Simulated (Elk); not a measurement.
# Compton profiles of CsBr (Pm-3m)

```
Cs Br
1.0
     4.28600    0.00000    0.00000
     0.00000    4.28600    0.00000
     0.00000    0.00000    4.28600
Cs Br
1 1
Direct
  0.00000 0.00000 0.00000
  0.50000 0.50000 0.50000
```

Level of theory, where no other is named: PBEsol, all-electron APW+lo in Elk 11.2.3 with local patches, scalar-relativistic. k mesh 6×6×6, Fermi-Dirac smearing of 0.027 eV, RKmax 7.5. Cell and positions are as listed in the database, not relaxed.

The momentum density of the 36 electrons in bands (cores left out) is summed up to 8 bohr⁻¹ and integrated over planes: J(p) = ∬ ρ(p) d²p⊥, in electrons a cell per bohr⁻¹, impulse approximation, no correlation correction.

(1) What are the directional profiles (Cartesian directions)?

(2) How many electrons have |p| along the first direction under 4 bohr⁻¹, and how large is the anisotropy?

(3) What does TB-mBJ change at p = 0?

## Answers

(1) 

```
p (bohr⁻¹)  J[100]  J[110]  J[111]
      0.00  11.660  11.657  11.690
      0.25  11.259  11.225  11.281
      0.50   9.615   9.651   9.454
      0.75   7.154   7.115   7.267
      1.00   4.730   4.768   4.792
      1.25   3.514   3.500   3.428
      1.50   2.938   2.912   2.910
      1.75   2.598   2.606   2.624
      2.00   2.397   2.402   2.398
      2.25   2.222   2.220   2.217
      2.50   2.025   2.027   2.032
      2.75   1.817   1.819   1.821
      3.00   1.610   1.606   1.599
      3.25   1.397   1.398   1.397
      3.50   1.199   1.202   1.209
      3.75   1.024   1.022   1.019
      4.00   0.861   0.862   0.858
```

(2) Twice the area under J[100] is 30.88 (the cutoff trims the planes, and the coarse grid in p adds an error of a per cent or so) of 36; the rest lies at higher momentum, in the tails that orthogonality to the cores and any tightly bound shells give, or beyond the cutoff. Against J[100], the largest difference is J[111] − J[100] near p = 0.50, -0.162, or -1.4 % of J(0).

(3) J[100](0) goes from 11.660 to 11.539.

Caveats: an audit marked the listed cell as up to 0.3 per cent off later refinements; this read-out of Elk was held against a second program or published values on a few crystals only; momentum cutoff trims the tails of tight shells.

Timing: of two timed runs behind this (inputs of 2 atoms), the shorter needed 70 s of wall time and the longer 71 s, on one thread of Arm Neoverse V2. Launch command: `OMP_NUM_THREADS=1 elk`. The hosts were shared, so the times are rough.
